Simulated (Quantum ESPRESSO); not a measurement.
# Si in Quantum ESPRESSO: work function with PBE

Aim: the work function of Si with PBE.

Program: Quantum ESPRESSO 7.5. These are calculated values, not measurements. Logs are shortened: lines on timing, memory, paths and dates and some standing lists are left out, and cuts for length are marked.

### 1 The slab as given

The cell holds a slab with vacuum, 6 atoms: a = 3.831 Å, b = 3.831 Å, c = 22.131 Å, α = 90.00°, β = 90.00°, γ = 120.00°.

### 2 Work function, PBE

Contents of pw.in:

```
&CONTROL
  calculation = 'scf'
  prefix = 'pwscf'
  outdir = './tmp'
  pseudo_dir = './pseudo'
  tprnfor = .true.
  disk_io = 'low'
/
&SYSTEM
  ibrav = 0
  celldm(1) = 8
  nat = 6
  ntyp = 1
  ecutwfc = 36
  nbnd = 19
  occupations = 'smearing'
  smearing = 'fd'
  degauss = 0.00367493
/
&ELECTRONS
  conv_thr = 6d-09
  electron_maxstep = 150
  mixing_beta = 0.3
  mixing_mode = 'local-TF'
/
ATOMIC_SPECIES
Si    28.0850 Si.upf
CELL_PARAMETERS alat
  0.9050175871083   0.0000000000000   0.0000000000000
 -0.4525087935392   0.7837682213125   0.0000000000000
  0.0000000000000   0.0000000000000   5.2276090683967
ATOMIC_POSITIONS crystal
Si     0.6666666700    0.3333333400    0.3388964666
Si     0.3333333300    0.6666666600    0.3749564374
Si     0.3333333300    0.6666666600    0.4819700146
Si     0.6666666700    0.3333333400    0.5180299854
Si     0.6666666700    0.3333333400    0.6250435626
Si     0.3333333300    0.6666666600    0.6611035334
K_POINTS automatic
8 8 1 0 0 0
```

Contents of pp_density.in:

```
&INPUTPP
  prefix = 'pwscf'
  outdir = './tmp'
  filplot = 'density.dat'
  plot_num = 0
/
&PLOT
  nfile = 1
  filepp(1) = 'density.dat'
  iflag = 3
  output_format = 6
  fileout = 'density.cube'
/
```

Contents of pp_potential.in:

```
&INPUTPP
  prefix = 'pwscf'
  outdir = './tmp'
  filplot = 'potential.dat'
  plot_num = 11
/
&PLOT
  nfile = 1
  filepp(1) = 'potential.dat'
  iflag = 3
  output_format = 6
  fileout = 'potential.cube'
/
```

Contents of pp_elf.in:

```
&INPUTPP
  prefix = 'pwscf'
  outdir = './tmp'
  filplot = 'elf.dat'
  plot_num = 8
/
&PLOT
  nfile = 1
  filepp(1) = 'elf.dat'
  iflag = 3
  output_format = 6
  fileout = 'elf.cube'
/
```

Potentials or basis: PseudoDojo 0.4.1 SR PBE standard.

Launch:

```
$ OMP_NUM_THREADS=1 pw.x -in pw.in > pw.out
$ OMP_NUM_THREADS=1 pp.x -in pp_density.in > pp_density.out
$ OMP_NUM_THREADS=1 pp.x -in pp_potential.in > pp_potential.out
$ OMP_NUM_THREADS=1 pp.x -in pp_elf.in > pp_elf.out
```

pw.out:

```text
This program is part of the open-source Quantum ESPRESSO suite
     for quantum simulation of materials; please cite
         "P. Giannozzi et al., J. Phys.:Condens. Matter 21 395502 (2009);
         "P. Giannozzi et al., J. Phys.:Condens. Matter 29 465901 (2017);
         "P. Giannozzi et al., J. Chem. Phys. 152 154105 (2020);
     in publications or presentations arising from this work. More details at

     Message from routine setup:
     using ibrav=0 with symmetry is DISCOURAGED, use correct ibrav instead

     G-vector sticks info
     --------------------
     sticks:   dense  smooth     PW     G-vecs:    dense   smooth      PW
     Sum         511     511    151                55293    55293    8985

     Using Slab Decomposition

     bravais-lattice index     =            0
     lattice parameter (alat)  =       8.0000  a.u.
     unit-cell volume          =    1898.5312 (a.u.)^3
     number of atoms/cell      =            6
     number of atomic types    =            1
     number of electrons       =        24.00
     number of Kohn-Sham states=           19
     kinetic-energy cutoff     =      36.0000  Ry
     charge density cutoff     =     144.0000  Ry
     scf convergence threshold =      6.0E-09
     mixing beta               =       0.3000
     number of iterations used =            8  local-TF  mixing
     Exchange-correlation= PBE
                           (   1   4   3   4   0   0   0)

     celldm(1)=   8.000000  celldm(2)=   0.000000  celldm(3)=   0.000000
     celldm(4)=   0.000000  celldm(5)=   0.000000  celldm(6)=   0.000000

     crystal axes: (cart. coord. in units of alat)
               a(1) = (   0.905018   0.000000   0.000000 )
               a(2) = (  -0.452509   0.783768   0.000000 )
               a(3) = (   0.000000   0.000000   5.227609 )

     reciprocal axes: (cart. coord. in units 2 pi/alat)
               b(1) = (  1.104951  0.637944 -0.000000 )
               b(2) = (  0.000000  1.275887  0.000000 )
               b(3) = (  0.000000 -0.000000  0.191292 )

     PseudoPot. # 1 for Si read from file:
     Si.upf
     Pseudo is Norm-conserving + core correction, Zval =  4.0
     Generated using ONCVPSP code by D. R. Hamann
     Using radial grid of 1510 points,  6 beta functions with:
                l(1) =   0
                l(2) =   0
                l(3) =   1
                l(4) =   1
                l(5) =   2
                l(6) =   2

     atomic species   valence    mass     pseudopotential
     Si                4.00    28.08500     Si( 1.00)

     12 Sym. Ops., with inversion, found

   Cartesian axes

     site n.     atom                  positions (alat units)
         1        Si     tau(   1) = (   0.4525088   0.2612561   1.7716182  )
         2        Si     tau(   2) = (   0.0000000   0.5225121   1.9601257  )
         3        Si     tau(   3) = (   0.0000000   0.5225121   2.5195508  )
         4        Si     tau(   4) = (   0.4525088   0.2612561   2.7080582  )
         5        Si     tau(   5) = (   0.4525088   0.2612561   3.2674834  )
         6        Si     tau(   6) = (   0.0000000   0.5225121   3.4559908  )

     number of k points=    10  Fermi-Dirac smearing, width (Ry)=  0.0037
                       cart. coord. in units 2pi/alat
        k(    1) = (   0.0000000   0.0000000   0.0000000), wk =   0.0312500
        k(    2) = (   0.0000000   0.1594859   0.0000000), wk =   0.1875000
        k(    3) = (   0.0000000   0.3189719   0.0000000), wk =   0.1875000
        k(    4) = (   0.0000000   0.4784578   0.0000000), wk =   0.1875000
        k(    5) = (   0.0000000  -0.6379437   0.0000000), wk =   0.0937500
        k(    6) = (   0.1381189   0.2392289   0.0000000), wk =   0.1875000
        k(    7) = (   0.1381189   0.3987148   0.0000000), wk =   0.3750000
        k(    8) = (   0.1381189   0.5582007   0.0000000), wk =   0.3750000
        k(    9) = (   0.2762377   0.4784578   0.0000000), wk =   0.1875000
        k(   10) = (   0.2762377   0.6379437   0.0000000), wk =   0.1875000

     Dense  grid:    55293 G-vectors     FFT dimensions: (  27,  27, 160)

     Initial potential from superposition of free atoms

     starting charge      23.9963, renormalised to      24.0000

     negative rho (up, down):  3.637E-05 0.000E+00
     Starting wfcs are   24 randomized atomic wfcs

     Self-consistent Calculation

     iteration #  1     ecut=    36.00 Ry     beta= 0.30
     Davidson diagonalization with overlap
     ethr =  1.00E-02,  avg # of iterations =  4.1

     Threshold (ethr) on eigenvalues was too large:
     Diagonalizing with lowered threshold

     Davidson diagonalization with overlap
     ethr =  8.13E-04,  avg # of iterations =  2.1

     total energy              =     -50.62572531 Ry
     estimated scf accuracy    <       0.22123644 Ry

     iteration #  2     ecut=    36.00 Ry     beta= 0.30
     Davidson diagonalization with overlap
     ethr =  9.22E-04,  avg # of iterations =  1.0
[... 150 lines left out ...]
     total energy              =     -50.59349479 Ry
     estimated scf accuracy    <          8.4E-09 Ry

     iteration # 20     ecut=    36.00 Ry     beta= 0.30
     Davidson diagonalization with overlap
     ethr =  3.48E-11,  avg # of iterations =  3.5

     End of self-consistent calculation

          k = 0.0000 0.0000 0.0000 (  6787 PWs)   bands (ev):

   -11.7312 -10.9036 -10.0372  -6.0316  -3.7849  -1.1244  -1.1244  -0.8689
    -0.5175  -0.5175   0.0019   0.0019   0.6562   1.5009   2.5671   2.5671
     2.5876   3.2051   3.4019

          k = 0.0000 0.1595 0.0000 (  6896 PWs)   bands (ev):

   -11.5504 -10.7224  -9.8523  -5.9526  -3.7654  -2.3738  -1.6646  -1.4631
    -1.3817  -0.8446  -0.5308  -0.3151   0.6025   1.9237   2.7505   3.0918
     3.1271   3.4956   3.9436
[... 7 lines left out ...]
          k = 0.0000 0.4785 0.0000 (  6936 PWs)   bands (ev):

   -10.2088  -9.3912  -8.4618  -6.9301  -5.9300  -5.0674  -3.9863  -2.4868
    -2.3644  -1.8501  -1.3006  -0.7363   0.0995   1.1084   1.5602   2.3540
     2.8326   3.9166   4.1499

          k = 0.0000-0.6379 0.0000 (  6934 PWs)   bands (ev):

    -9.5772  -8.8351  -7.7865  -7.6738  -6.8482  -6.0786  -3.6676  -2.6404
    -2.3867  -2.0019  -1.4501  -0.8852   0.0284   0.8701   1.5886   1.9943
     2.7713   3.6415   4.1000

          k = 0.1381 0.2392 0.0000 (  6889 PWs)   bands (ev):

   -11.1944 -10.3660  -9.4870  -5.9091  -4.0478  -3.4271  -2.6577  -2.4100
    -2.2342  -1.5839  -1.0140  -0.2971   0.3138   2.6393   2.6743   3.1687
     3.6052   4.1238   4.1475
[... 19 lines left out ...]
          k = 0.2762 0.6379 0.0000 (  6941 PWs)   bands (ev):

    -9.0574  -8.5634  -7.6103  -7.3041  -6.9217  -6.2799  -4.5462  -3.8339
    -3.1775  -2.9639  -2.4142  -0.4362  -0.0065   2.0267   2.9850   3.6042
     3.9854   4.3559   4.9312

     the Fermi energy is    -0.0920 ev

!    total energy              =     -50.59349481 Ry
     estimated scf accuracy    <          1.9E-09 Ry
     smearing contrib. (-TS)   =      -0.00139484 Ry
     internal energy E=F+TS    =     -50.59209997 Ry

     The total energy is F=E-TS. E is the sum of the following terms:
     one-electron contribution =    -360.66017712 Ry
     hartree contribution      =     185.56961844 Ry
     xc contribution           =     -18.28530395 Ry
     ewald contribution        =     142.78376265 Ry

     convergence has been achieved in  20 iterations

     Forces acting on atoms (cartesian axes, Ry/au):

     atom    1 type  1   force =     0.00000000   -0.00000000    0.01715697
     atom    2 type  1   force =     0.00000000   -0.00000000   -0.02620919
     atom    3 type  1   force =     0.00000000    0.00000000    0.01210051
     atom    4 type  1   force =     0.00000000   -0.00000000   -0.01210051
     atom    5 type  1   force =     0.00000000   -0.00000000    0.02620919
     atom    6 type  1   force =     0.00000000    0.00000000   -0.01715697

     Total force =     0.047491     Total SCF correction =     0.000077

=------------------------------------------------------------------------------=
   JOB DONE.
=------------------------------------------------------------------------------=
```

Wall time 22 s (1 thread of AMD EPYC 9R45 (Zen 5), shared host); peak memory 0.13 GiB.

What came out:

| Item | Value |
| --- | --- |
| Free energy | -688.3596 eV |
| Largest force | 0.674 eV/Å |
| Band gap on the k mesh | none (metal or under the smearing width) |
| Work function of the upper face | 4.77 eV |
| Work function of the lower face | 4.77 eV |

Forces in eV/Å, atoms in the order of the input:
```
Si   0.000  0.000  0.441
Si   0.000  0.000 -0.674
Si   0.000  0.000  0.311
Si   0.000  0.000 -0.311
Si   0.000  0.000  0.674
Si   0.000  0.000 -0.441
```
